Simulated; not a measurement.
The cell is COD entry 1510358, as deposited and not checked against the literature; nothing was relaxed. The listed cell was then made from it by scaling, straining or moving an atom.

An input for BaAu$_{2}$: DFT, PBEsol, all-electron PAW with datasets made for the crystal, scalar-relativistic.

Command: `dft run input.yaml --threads 1 --pin off --max-ram 4096MiB --backend cpu --events-out ev --progress --plain --runs-dir out` The run took 24 s on 1 thread of Arm Neoverse V1, with other jobs on the host, peak memory 0.77 GiB.

```yaml
crystal:
  lattice:
    - [4.7717591211, 0.0, 0.0]
    - [-2.3858795605, 4.1324646196, 0.0]
    - [0.0, 0.0, 4.0913548717]
  atoms:
    - { symbol: Ba, position: [0.0, 0.0, 0.0] }
    - { symbol: Au, position: [0.3333333333, 0.6666666667, 0.5] }
    - { symbol: Au, position: [0.6666666667, 0.3333333333, 0.5] }
kpoints:
  mp_grid: { grid: [9, 9, 9] }
scf:
  occupations: { method: fermi_dirac, width: 0.03 }
hamiltonian:
  xc: pbesol
  pseudopotentials: { kind: all_electron, datasets: crystal }
output:
  forces: true
  stress: true
  eigenvalues: true
  efg: { contact_densities: true }
```

Set-up and iterations as logged by the program (the results part is left out, to be predicted):

```
hamiltonian.pseudopotentials.datasets: crystal makes datasets for this crystal and solves the spheres of its atoms anew in each pass: cutoff 260.0 eV, the density's 1040.0 eV; for an error of 0.50 meV an atom under PBE, 1.5 meV for the cell; an energy difference from a run of another recipe may be off by several times the error for the cell, under r2SCAN by more, where some 0.1 meV an atom stays at smaller errors; Ba in spheres of 1.376 Å, 10 of its electrons in bands; Au in spheres of 1.376 Å, 11 of its electrons in bands, 8 on its site; only band paths and densities of states list, in semicore columns, the levels of the semicore shells that are solved separately: 5s of Au, 5p of Au
band count auto-derived: 21 (N_el = 32.0; filled up to band 16; 20 by the electrons, moments and atoms)
Engine: dft
Pseudopotentials: kind: all_electron
Pseudopotential: Ba, paw, valence charge 10, recommended cutoff 260 eV (normal), Koelling and Harmon's equation, gaussian nucleus
Pseudopotential: Au, paw, valence charge 19, recommended cutoff 260 eV (normal), Koelling and Harmon's equation, gaussian nucleus
Functional definition: PBEsol
  exchange = pbesol_x
  correlation = pbesol_c
Crystal: 3 atoms, lattice volume = 80.678 Å³
Basis set: ecut = 260 eV, 803 PW (Γ), exchange–correlation on 54×54×48 points (8 copies of the dense FFT grid, shifted against one another)
Bands: 21, of which v1, the nominal top of the filled ones, is band 16 counted from 1 (15 counted from 0)
Symmetry: 24 space group operations
Space group: P6/mmm (ITA 191), of the structure as read, at distance tolerance 4.3e-5 Å
k-points: 60 of 729
Non-local potential: Ba, projectors of the file, l = 0: 2, l = 1: 2, l = 2: 2, l = 3: 2
Non-local potential: Au, projectors of the file, l = 0: 1, l = 1: 1, l = 2: 2
PAW form: soft (Blöchl's): semilocal exchange-correlation on the pseudo side does not see the compensation charge
PAW one-centre angular grid: Ba, 194 points (default); XC on its mesh's 1851 points in the sphere
PAW one-centre angular grid: Au, 590 points (default); XC on its mesh's 1815 points in the sphere
Initial density: superposition of atomic densities (neutral atoms: chi_scale 0, normalization atom)
Initial wavefunctions: pseudopotential atomic-orbital guess
Functional: x = pbesol(κ = 0.804, μ = 0.12345679012345678), c = pbesol(β = 0.046)
iter 1 solved again at ethr=1.91e-2 eV; its pass at ethr=1.00e-1 eV (dr2=6.11e0 eV) is discarded
SCF iter   1: F=—  HF=-1255453.973416 eV  |F-HF|=—  |Δ(HF+E_count)|=         —  Δρ=7.91e-2  dr2=6.21e0  ethr=1.91e-2  ⟨swp⟩=2.1  Hψ=7305  notcnv=0
SCF iter   2: F=—  HF=-1255453.051794 eV  |F-HF|=—  |Δ(HF+E_count)|=   9.22e-1  Δρ=3.02e-2  dr2=9.73e-1  ethr=1.91e-2  ⟨swp⟩=2.1  Hψ=2526  notcnv=0
iter 3 solved again at ethr=6.20e-5 eV; its pass at ethr=3.04e-3 eV (dr2=1.98e-2 eV) is discarded
SCF iter   3: F=—  HF=-1255452.730667 eV  |F-HF|=—  |Δ(HF+E_count)|=   3.21e-1  Δρ=4.82e-3  dr2=2.10e-2  ethr=6.20e-5  ⟨swp⟩=4.3  Hψ=7211  notcnv=0  defer=28
SCF iter   4: F=—  HF=-1255452.770084 eV  |F-HF|=—  |Δ(HF+E_count)|=   3.94e-2  Δρ=3.79e-3  dr2=1.24e-2  ethr=6.20e-5  ⟨swp⟩=4.0  Hψ=3368  notcnv=0  defer=13
SCF iter   5: F=—  HF=-1255452.771697 eV  |F-HF|=—  |Δ(HF+E_count)|=   1.61e-3  Δρ=4.44e-4  dr2=2.70e-4  ethr=3.89e-5  ⟨swp⟩=3.5  Hψ=2869  notcnv=0  defer=12
SCF iter   6: F=—  HF=-1255452.775125 eV  |F-HF|=—  |Δ(HF+E_count)|=   3.43e-3  Δρ=2.95e-4  dr2=4.63e-5  ethr=8.44e-7  ⟨swp⟩=4.1  Hψ=4011  notcnv=0  defer=10
SCF iter   7: F=—  HF=-1255452.775139 eV  |F-HF|=—  |Δ(HF+E_count)|=   1.36e-5  Δρ=8.23e-5  dr2=7.70e-6  ethr=1.45e-7  ⟨swp⟩=2.7  Hψ=2305  notcnv=0  defer=6
SCF iter   8: F=—  HF=-1255452.775139 eV  |F-HF|=—  |Δ(HF+E_count)|=   9.90e-8  Δρ=2.38e-5  dr2=5.62e-7  ethr=2.41e-8  ⟨swp⟩=3.9  Hψ=2895  notcnv=0  defer=5
SCF iter   9: F=—  HF=-1255452.775139 eV  |F-HF|=—  |Δ(HF+E_count)|=   2.42e-8  Δρ=1.93e-5  dr2=3.12e-7  ethr=1.76e-9  ⟨swp⟩=3.1  Hψ=2978  notcnv=0  defer=3
SCF iter  10: F=-1255452.775139 eV  HF=-1255452.775139 eV  |F-HF|=4.10e-8  |Δ(HF+E_count)|=   4.59e-8  Δρ=8.02e-6  dr2=6.10e-8  ethr=9.76e-10  ⟨swp⟩=2.0  Hψ=2229  notcnv=0  defer=2
```

What pressure will this run report?

0.54 GPa (positive in compression).
